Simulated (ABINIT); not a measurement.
# TaC: single point with HSE06

TaC:

```
CELL_PARAMETERS angstrom
0.00000 2.22300 2.22300
2.22300 0.00000 2.22300
2.22300 2.22300 0.00000
ATOMIC_POSITIONS crystal
Ta 0.00000 0.00000 0.00000
C 0.50000 0.50000 0.50000
```

* Program: ABINIT 10.8.3 (patched build)
* Task: single point
* Functional: HSE06
* Potentials or basis: SPMS NC PBE v1.0
* Cutoff: 816 eV
* k mesh: 6 × 6 × 6
* Occupations: fermi-dirac, width 0.05 eV
* Spin: no spin polarisation
* Share of exact exchange: 0.15
* Most SCF steps: 60
* Thinning of the exchange mesh (fockdownsampling): 2 × 2 × 2

* Band gap on the k mesh: none (metal or under the smearing width)
* Valence electrons inside the program's atomic spheres: Ta 9.19; C 4.09

Levels at points of the mesh, in eV from the Fermi level:
| k point | band 6 | band 7 | band 8 | band 9 | band 10 | band 11 | band 12 | band 13 |
| --- | --- | --- | --- | --- | --- | --- | --- | --- |
| (0.00, 0.00, 0.00) | -1.40 | -1.40 | -1.40 | -0.83 | -0.83 | -0.83 | 0.90 | 0.90 |
| (0.50, 0.00, 0.00) | -9.57 | -6.07 | -6.07 | 3.18 | 3.18 | 4.20 | 5.55 | 10.71 |
| (0.50, 0.50, 0.00) | -5.25 | -4.81 | -2.16 | -2.16 | 2.96 | 4.61 | 4.61 | 7.37 |

Run time: 3 min on 4 MPI ranks on Arm Neoverse V2 (shared host), peak memory 0.24 GiB a rank.

Caveat: the k mesh is coarse (spacing up to 0.41 Å⁻¹), so the values aren't converged, least of all with exact exchange; exact exchange is summed on a coarse mesh, which widens gaps by tenths of an eV; Libxc's HSE differs a little from that of other programs. Spin-orbit coupling is left out, which matters for the levels of Ta.
